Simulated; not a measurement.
## NiSb₂: pressure against volume

NiSb₂, Pnnm, a = 5.150 Å, b = 6.275 Å, c = 3.831 Å. The structure is a COD entry; whether it is the stable form wasn't checked. The program: PBEsol, PAW, 420 eV, Γ-centred 8×6×10 mesh on 6 atoms, Gaussian smearing 0.10 eV; no spin polarisation. Shape and atoms are relaxed at each volume; pressure is positive in compression.

```
V (Å³/atom) P (GPa)
     18.780        ?
     19.399     7.17
     20.018     3.28
     20.637     0.00
     21.257    -2.75
     21.876    -5.07
```

Question: Take V0 = 20.637 Å³/atom, fit the third-order Birch–Murnaghan form to the other rows, and predict the missing pressure.

Answer: With the Eulerian strain f = ½[(V0/V)^(2/3) − 1] and y = P/[3f(1 + 2f)^(5/2)], the form is the line y = B0 + 1.5 B0 (B0′ − 4) f. Rows (f, y): 0.02105, 102.4; 0.01025, 101.4; -0.00977, 98.6; -0.01906, 97.7. Means f = 0.0006175, y = 100.02; Σ(Δf)² = 0.001005, ΣΔfΔy = 0.1223; the slope is their ratio. y = 99.95 + 121.7 f GPa, so B0 = 100.0 GPa and B0′ = 4 + 2 × (121.7)/(3 × 99.95) = 4.81. At V = 18.780, f = 0.03244, y = 103.90 and P = 11.83 GPa. The run gave 11.80 GPa, so the fit is 0.03 GPa too high, a small miss on the scale of the series. The form still works here, 25 % of the fitted range beyond its end.

Spin polarisation was left out, and a magnetic state may lie lower.

Wall-clock times with 6 atoms in the input, where recorded: PBEsol fixed-volume relaxation (4 runs), 3.7 to 4.2 min each; PBEsol cell relaxation, 6.7 min. They ran on one thread of Arm Neoverse V1. This isn't a like-for-like benchmark. The hosts were shared with other jobs. The program was a development build.
